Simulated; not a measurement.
# Stress against strain in BaO

```xyz
2
Lattice="0.0000 2.7500 2.7500 2.7500 0.0000 2.7500 2.7500 2.7500 0.0000" Properties=species:S:1:pos:R:3 pbc="T T T"
Ba    0.0000    0.0000    0.0000
O     2.7500    2.7500    2.7500
```

Atom numbers follow the list: Ba1, O2.

The cell comes from COD entry 5910030, which wasn't checked; take it as a given geometry. It differs from other determinations.

Spin–orbit coupling is left out, though it moves levels of the heavy atoms by tenths of an eV or more.

Computed with an electronic-structure code, DFT, LDA, all-electron LAPW, scalar-relativistic.

Settings: a Γ-centred 8×8×8 k mesh, Fermi–Dirac smearing of 0.02 eV, basis error target 0.5 meV/atom, no spin polarisation.

The strain is applied along the Cartesian axes of the cell as listed (the other components stay zero). Fractional coordinates are held (clamped ions).

σ is the change of stress from the unstrained cell, whose pressure is -2.85 GPa (positive in compression); in σ tension is positive, so slopes are stress–strain coefficients at that pressure.

Only quantities that a quadratic follows smoothly over the whole series are listed; rougher ones are left out.

| εxx = εyy | σzz (GPa) | σxx (GPa) |
| --- | --- | --- |
| -0.0300 | -3.01 | -6.41 |
| -0.0200 | -1.95 | -3.97 |
| -0.0100 | -0.95 | -1.84 |
| 0.0000 | 0.00 | 0.00 |
| 0.0100 | 0.90 | 1.59 |
| 0.0300 | 2.54 | 4.13 |

Question: Fit the series and read off the stiffness at zero strain.

Answer: Least-squares fits y = p0 + p1 x + p2 x² to the rows give σzz (GPa): p1 = 92.5, p2 = -260; σxx (GPa): p1 = 175, p2 = -1300. So 2 C12 = 92 GPa and C11 + C12 = 175 GPa.

Question: One run, at εxx = εyy = 0.0200, is withheld. Predict its row.

Answer: The fits give 1.75, 3.00; the run gave 1.74, 2.96.

Run times: 7 timed runs behind this (inputs of 2 atoms) took 6.6 to 11 s of wall time each (median 9.9 s), on one thread of Intel Xeon 6975P-C (Granite Rapids) or Intel Xeon Platinum 8488C (Sapphire Rapids). Launch command: `dft run input.yaml --threads 1 --pin off --max-ram 3072MiB --backend cpu --events-out ev --progress --plain --runs-dir out`. The hosts were shared with other jobs. The program was a development build.
